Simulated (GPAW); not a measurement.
The system is KAlO3.

```
K Al O
1.0
     3.86701    0.00000    0.00000
     0.00000    3.86701    0.00000
     0.00000    0.00000    3.86701
K Al O
1 1 3
Direct
  0.00000 0.00000 0.00000
  0.50000 0.50000 0.50000
  0.00000 0.50000 0.50000
  0.50000 0.00000 0.50000
  0.50000 0.50000 0.00000
```

The cell comes from a database or a generator and needn't be the stable form of this composition.

```yaml
Program: GPAW 26.7.0
Task: relaxation of cell and atoms
Functional: PBEsol
Dispersion: D3(BJ)+ATM
Potentials_or_basis: PAW data sets generated in the run's folder for this functional
Cutoff: 800 eV
Basis: pw
k_mesh: 7 × 7 × 7
Occupations: fermi-dirac, width 0.05 eV
Spin: no spin polarisation
```

At the start: pressure -7.3 GPa; volume 11.57 Å³/atom.

Question: Where does the relaxation end?

Answer: Over 4 steps the energy falls by 15.7 meV/atom and the volume is 10.89 Å³/atom (-5.8 %); space group Pm-3m (No. 221, to 0.05 Å).

Step by step:
```tsv
step	energy change (eV)	largest force (eV/Å)	pressure (GPa)	volume (Å³)
1	0.0000	0.0000	-7.30	57.83
2	-0.0112	0.0000	-6.82	57.57
3	-0.0780	0.0000	0.61	54.22
4	-0.0787	0.0000	-0.04	54.47
```

Final structure:
```yaml
crystal:
  lattice:
    - [3.79077, 0.00000, 0.00000]
    - [0.00000, 3.79077, 0.00000]
    - [0.00000, 0.00000, 3.79077]
  atoms:
    - { symbol: K, position: [0.00000, 0.00000, 0.00000] }
    - { symbol: Al, position: [0.50000, 0.50000, 0.50000] }
    - { symbol: O, position: [0.00000, 0.50000, 0.50000] }
    - { symbol: O, position: [0.50000, 0.00000, 0.50000] }
    - { symbol: O, position: [0.50000, 0.50000, 0.00000] }
```

Caveat: the real-space grid changes only in steps as the cell moves; pairwise dispersion overbinds metals, which lowers pressure and volume.

Cost: the GPAW run behind this (5 atoms in its input) needed 85 s of wall time on one thread of Arm Neoverse V2. The host was shared with other jobs.
